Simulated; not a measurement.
Relativity along a family in space group Fm-3m

All-electron LAPW with PBE. Each compound is solved scalar-relativistically and non-relativistic at one fixed cell (conventional cell and sites; prototypes and MP cells are computed structures that needn't be known phases). Gaps are the smallest over the k mesh and a high-symmetry path, and those under 0.4 eV may close elsewhere:

SrO: a = 5.14 Å, b = 5.14 Å, c = 5.14 Å; Sr 4a (0.000 0.000 0.000), O 4b (0.500 0.000 0.000); 8×8×8 mesh, smearing 0.02 eV, COD 1100027, reported, may be off
ZrO: a = 4.62 Å, b = 4.62 Å, c = 4.62 Å; Zr 4a (0.000 0.000 0.000), O 4b (0.500 0.000 0.000); 10×10×10 mesh, smearing 0.02 eV, COD 9008779, reported
CdO: a = 4.70 Å, b = 4.70 Å, c = 4.70 Å; Cd 4a (0.000 0.000 0.000), O 4b (0.500 0.000 0.000); 11×11×11 mesh, smearing 0.01 eV, COD 9006671, reported
BaO: a = 5.50 Å, b = 5.50 Å, c = 5.50 Å; Ba 4a (0.000 0.000 0.000), O 4b (0.500 0.000 0.000); 9×9×9 mesh, smearing 0.02 eV, COD 5910030, reported, may be off
YbO: a = 4.86 Å, b = 4.86 Å, c = 4.86 Å; Yb 4a (0.000 0.000 0.000), O 4b (0.500 0.000 0.000); 13×13×13 mesh, smearing 0.05 eV, COD 9008772, reported
PaO: a = 4.92 Å, b = 4.92 Å, c = 4.92 Å; Pa 4b (0.500 0.000 0.000), O 4a (0.000 0.000 0.000); 9×9×9 mesh, smearing 0.03 eV, COD 1537781, reported

Semilocal functionals without a Hubbard term describe localised f shells poorly; where the shell is localised, the real material differs.

| compound | largest Z | P scalar (GPa) | P non-relativistic less P scalar (GPa) | gap scalar (eV) | gap non-relativistic (eV) |
| --- | --- | --- | --- | --- | --- |
| SrO | 38 | 2.9 | ? | 3.31 | 3.18 |
| ZrO | 40 | -3.0 | ? | none | none |
| CdO | 48 | 6.3 | ? | none | 0.26 |
| BaO | 56 | 3.0 | +0.65 | 1.97 | 1.66 |
| YbO | 70 | -2.6 | +16.45 | none | 1.09 |
| PaO | 91 | 1.9 | +18.03 | none | none |

(1) What belongs in the row "SrO", column "P non-relativistic less P scalar (GPa)"?

(2) What belongs in the row "CdO", column "P non-relativistic less P scalar (GPa)"?

(3) Give the missing entry: row "ZrO", column "P non-relativistic less P scalar (GPa)".

Answers

(1) +0.51.

(2) +2.12.

(3) +0.31.

Cost: 12 timed runs behind this (inputs of 2 atoms) took 9.4 to 47 s of wall time each (median 15 s), on one thread of Arm Neoverse V2 (where recorded). Some hosts were shared, so the times are rough. The program was a development build.
